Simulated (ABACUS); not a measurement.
# HgI2 (Cmc2_1) in ABACUS: a series of runs

Runs on HgI2. Level: LDA. Tasks: band structure, equation of state.

Program: ABACUS 3.10.1. These are calculated values, not measurements. Logs are shortened: lines on timing, memory, paths and dates and some standing lists are left out, and cuts for length are marked.

**1. Starting point**

The structure is orthorhombic, space group Cmc2_1 (No. 36). The conventional cell has a = 4.734 Å, b = 7.408 Å, c = 13.943 Å, α = 90.00°, β = 90.00°, γ = 90.00°. Hg (site symmetry m) is surrounded by 2 I at 2.63 Å. I (site symmetry m) is surrounded by 1 Hg at 2.63 Å. I (site symmetry m) is surrounded by 1 Hg at 2.63 Å.

**2. Band structure, LDA**

The input, INPUT:

```
INPUT_PARAMETERS
suffix              HgI2
calculation         nscf
basis_type          pw
pseudo_dir          ./
symmetry            -1
dft_functional      pz
ecutwfc             71.0
pseudo_rcut         7
nspin               1
nbands              47
ks_solver           dav
smearing_method     fd
smearing_sigma      0.00367493
scf_thr             1e-08
scf_nmax            100
mixing_type         broyden
mixing_beta         0.7
init_chg            file
pw_diag_thr         1e-07
out_band            1
kpar                4
```

The input, STRU:

```
ATOMIC_SPECIES
Hg 200.5920 Hg.upf
I 126.9045 I.upf

LATTICE_CONSTANT
1.8897261246

LATTICE_VECTORS
2.3668000000 -3.7041500000 0.0000000000
2.3668000000 3.7041500000 0.0000000000
0.0000000000 0.0000000000 13.9430000000

ATOMIC_POSITIONS
Direct

Hg
0.0
2
0.6586000000 0.3414000000 0.4961000000 1 1 1
0.3414000000 0.6586000000 0.9961000000 1 1 1

I
0.0
4
0.4069000000 0.5931000000 0.6289000000 1 1 1
0.5931000000 0.4069000000 0.1289000000 1 1 1
0.9106000000 0.0894000000 0.3632000000 1 1 1
0.0894000000 0.9106000000 0.8632000000 1 1 1
```

The input, KPT:

```
K_POINTS
14
Line
0.00000000 0.00000000 0.00000000 6 // G
0.35206715 0.35206715 0.00000000 6 // X
0.00000000 0.50000000 0.00000000 6 // S
0.00000000 0.50000000 0.50000000 6 // R
0.35206715 0.35206715 0.50000000 6 // A
0.00000000 0.00000000 0.50000000 6 // Z
0.00000000 0.00000000 0.00000000 6 // G
-0.50000000 0.50000000 0.00000000 6 // Y
-0.35206715 0.64793285 0.00000000 6 // X1
-0.35206715 0.64793285 0.50000000 6 // A1
-0.50000000 0.50000000 0.50000000 6 // T
-0.50000000 0.50000000 0.00000000 1 // Y
0.00000000 0.00000000 0.50000000 6 // Z
-0.50000000 0.50000000 0.50000000 1 // T
```

Potentials or basis: PseudoDojo NC SR 0.4.1 LDA standard, plane waves.

The run is started by

```console
$ OMP_NUM_THREADS=1 mpirun -np 4 abacus > log
```

running log:

```text
ABACUS v3.10.1

               Atomic-orbital Based Ab-initio Computation at UStc

 ------------------------------------------------------------------------------------

 READING GENERAL INFORMATION
                           global_out_dir = OUT.HgI2/
                           global_in_card = INPUT
                               pseudo_dir = ./
                              orbital_dir =
                                    DSIZE = 4
                                    GSIZE = 1

 READING UNITCELL INFORMATION
                                    ntype = 2
                  lattice constant (Bohr) = 1.88973
              lattice constant (Angstrom) = 1

 READING ATOM TYPE 1
                               atom label = Hg
                      L=0, number of zeta = 1
                      L=1, number of zeta = 1
                      L=2, number of zeta = 1
             number of atom for this type = 2

 READING ATOM TYPE 2
                               atom label = I
                      L=0, number of zeta = 1
                      L=1, number of zeta = 1
                      L=2, number of zeta = 1
             number of atom for this type = 4

                        TOTAL ATOM NUMBER = 6
DIRECT COORDINATES
    atom                   x                   y                   z     mag                  vx                  vy                  vz
taud_Hg1            0.6586000000        0.3414000000        0.4961000000  0.0000        0.0000000000        0.0000000000        0.0000000000
taud_Hg2            0.3414000000        0.6586000000        0.9961000000  0.0000        0.0000000000        0.0000000000        0.0000000000
taud_I1            0.4069000000        0.5931000000        0.6289000000  0.0000        0.0000000000        0.0000000000        0.0000000000
taud_I2            0.5931000000        0.4069000000        0.1289000000  0.0000        0.0000000000        0.0000000000        0.0000000000
taud_I3            0.9106000000        0.0894000000        0.3632000000  0.0000        0.0000000000        0.0000000000        0.0000000000
taud_I4            0.0894000000        0.9106000000        0.8632000000  0.0000        0.0000000000        0.0000000000        0.0000000000

                          Volume (Bohr^3) = 1649.81
                             Volume (A^3) = 244.476

 Lattice vectors: (Cartesian coordinate: in unit of a_0)
              +2.3668            -3.70415                  +0
              +2.3668            +3.70415                  +0
                   +0                  +0             +13.943
 Reciprocal vectors: (Cartesian coordinate: in unit of 2 pi/a_0)
            +0.211256           -0.134984                  +0
            +0.211256           +0.134984                  -0
                   -0                  -0          +0.0717206
 The esolver type has been set to : ksdft_pw

                PAO radial cut off (Bohr) = 7

 Read in pseudopotential file is Hg.upf
                     pseudopotential type = NC
          exchange-correlation functional = SLAPWNOGXNOGC
                 nonlocal core correction = 1
                        valence electrons = 20
                                     lmax = 3
                           number of zeta = 4
                     number of projectors = 7
                           L of projector = 0
                           L of projector = 0
                           L of projector = 1
                           L of projector = 1
                           L of projector = 2
[... 112 lines left out ...]

 SETUP PLANE WAVES FOR WAVE FUNCTIONS
     energy cutoff for wavefunc (unit:Ry) = 71
              fft grid for wave functions = [ 45, 45, 144 ]
                    number of plane waves = 19801
                         number of sticks = 395

 PARALLEL PW FOR WAVE FUNCTIONS
     PROC   COLUMNS(POT)             PW
        1            395          19801
 --------------- sum -------------------
        1            395          19801

 SETUP NONLOCAL PSEUDOPOTENTIALS IN PLANE WAVE BASIS
 Hg non-local projectors:
 projector 1 L=0
 projector 2 L=0
 projector 3 L=1
 projector 4 L=1
 projector 5 L=2
 projector 6 L=2
 projector 7 L=3
 I non-local projectors:
 projector 1 L=0
 projector 2 L=0
 projector 3 L=1
 projector 4 L=1
 projector 5 L=2
 projector 6 L=2
      TOTAL NUMBER OF NONLOCAL PROJECTORS = 122

 Init Non-Local PseudoPotential table :
 Init Non-Local-Pseudopotential done.

                                     npwx = 16738

 Make real space PAO into reciprocal space.
       max mesh points in Pseudopotential = 701
     dq(describe PAO in reciprocal space) = 0.01
                                    max q = 1015

 number of pseudo atomic orbitals for Hg is 4
WARNING: norm of atomic wavefunction # 3 of atomic type Hg is 0.999988, renormalized
WARNING: norm of atomic wavefunction # 4 of atomic type Hg is 0.999061, renormalized

 number of pseudo atomic orbitals for I is 2
WARNING: norm of atomic wavefunction # 1 of atomic type I is 0.999992, renormalized
WARNING: norm of atomic wavefunction # 2 of atomic type I is 0.999459, renormalized

 -------------------------------------------
 NONSELF-CONSISTENT
 -------------------------------------------
                                 init_chg = file
 try to read charge from file
 Read in the charge density: OUT.HgI2//HgI2-CHARGE-DENSITY.restart

 PW ALGORITHM --------------- ION=   1  ELEC=   1--------------------------------

 k(1/74) Iter steps (avg)=30 threshold=1e-07
 k(2/74) Iter steps (avg)=25 threshold=1e-07
 k(3/74) Iter steps (avg)=27 threshold=1e-07

 k(4/74) Iter steps (avg)=25 threshold=1e-07
[... 5 lines left out ...]
 k(7/74) Iter steps (avg)=22 threshold=1e-07
 k(8/74) Iter steps (avg)=23 threshold=1e-07
 k(9/74) Iter steps (avg)=23 threshold=1e-07
 k(10/74) Iter steps (avg)=25 threshold=1e-07
 k(11/74) Iter steps (avg)=22 threshold=1e-07
 k(12/74) Iter steps (avg)=27 threshold=1e-07
 k(13/74) Iter steps (avg)=20 threshold=1e-07
 k(14/74) Iter steps (avg)=21 threshold=1e-07
 k(15/74) Iter steps (avg)=23 threshold=1e-07
 k(16/74) Iter steps (avg)=26 threshold=1e-07
 k(17/74) Iter steps (avg)=28 threshold=1e-07
 k(18/74) Iter steps (avg)=30 threshold=1e-07
 k(19/74) Iter steps (avg)=25 threshold=1e-07
[... levels at 19 k points of this process ...]

 Density error is 0.00000000000
                          Error Threshold = 1.00000000000e-07
----------------------------------------------------------
     Energy           Rydberg                 eV
----------------------------------------------------------
 E_KohnSham     -771.0900050791      -10491.2177399250
 E_KS(sigma->0) -771.0900050790      -10491.2177399233
 E_Harris       -771.0900050791      -10491.2177399250
 E_band         -89.8088194395       -1221.9116750307
 E_one_elec     -579.6894956982      -7887.0802122413
 E_Hartree      298.1147153676       4056.0587866475
 E_xc           -141.3234909776      -1922.8047385464
 E_Ewald        -348.1917337708      -4737.3915757814
 E_entropy(-TS) -0.0000000002        -0.0000000034
 E_descf        0.0000000000         0.0000000000
 E_exx          0.0000000000         0.0000000000
 E_Fermi        0.3241193966         4.4098706255
----------------------------------------------------------

 charge density convergence is achieved
 final etot is -10491.217740 eV
 EFERMI = 4.4098706255 eV

 STATE ENERGY(eV) AND OCCUPATIONS    NSPIN == 1
 1/19 kpoint (Cartesian) = 0.0000 0.0000 0.0000 (16647 pws)
       1       -110.816      0.0270270
       2       -110.816      0.0270270
       3       -59.1320      0.0270270
       4       -59.1320      0.0270270
       5       -58.9509      0.0270270
       6       -58.9509      0.0270270
[... 284 lines left out ...]
      46        11.8315    9.29073e-67
      47        12.3355    3.89348e-71

[... levels at 13 further k points ...]

 --------------------------------------------
 !FINAL_ETOT_IS -10491.21773992496 eV
 --------------------------------------------

 Output bands in file: OUT.HgI2/BANDS_1.dat
```

stdout:

```text
ABACUS v3.10.1

Local thread limit: 128
               Atomic-orbital Based Ab-initio Computation at UStc

 dft_functional readin is: pz
[... 21 lines left out ...]
 ELEMENT NATOM       XC
 Hg      2
 I       4
 ---------------------------------------------------------
 Initial plane wave basis and FFT box
 ---------------------------------------------------------
 -------------------------------------------
 NONSELF-CONSISTENT :
 -------------------------------------------
 START CHARGE      : file
 ITER       ETOT/eV          EDIFF/eV         DRHO     TIME/s
 DA1     -1.04912177e+04   0.00000000e+00   0.0000e+00 119.67
```

Wall time 2 min (4 MPI ranks of Intel Xeon Platinum 8375C at 2.90GHz (Ice Lake), shared host); peak memory 2 GiB.

What came out:

| Quantity | Value |
| --- | --- |
| Band gap along the path | 1.88 eV, indirect (least direct gap 2.08 eV) |

Levels at the corners of the path, in eV from the Fermi level:
| point | band 32 | band 33 | band 34 | band 35 | band 36 | band 37 |
| --- | --- | --- | --- | --- | --- | --- |
| Γ | -1.11 | -1.09 | -1.05 | 1.03 | 2.18 | 3.02 |
| X | -1.71 | -1.70 | -1.07 | 1.25 | 1.59 | 3.99 |
| S | -1.44 | -1.28 | -1.23 | 1.19 | 1.54 | 3.03 |
| R | -1.57 | -1.25 | -1.25 | 1.46 | 1.46 | 3.07 |
| A | -1.79 | -1.33 | -1.33 | 1.38 | 1.38 | 4.04 |
| Z | -1.13 | -0.99 | -0.99 | 1.61 | 1.61 | 3.10 |
| Γ | -1.11 | -1.09 | -1.05 | 1.03 | 2.18 | 3.02 |
| Y | -1.44 | -1.22 | -1.20 | 0.89 | 1.19 | 3.51 |
| X1 | -1.71 | -1.70 | -1.07 | 1.25 | 1.59 | 3.99 |
| A1 | -1.79 | -1.33 | -1.33 | 1.38 | 1.38 | 4.04 |
| T | -1.46 | -1.40 | -1.40 | 1.15 | 1.15 | 3.62 |
| Y | -1.44 | -1.22 | -1.20 | 0.89 | 1.19 | 3.51 |
| Z | -1.13 | -0.99 | -0.99 | 1.61 | 1.61 | 3.10 |
| T | -1.46 | -1.40 | -1.40 | 1.15 | 1.15 | 3.62 |

Caveat: the density is read from an earlier self-consistent run, whose mesh may be coarse; spin-orbit coupling is left out, which moves the levels of the heavy elements.

[end of part 1 of 2]
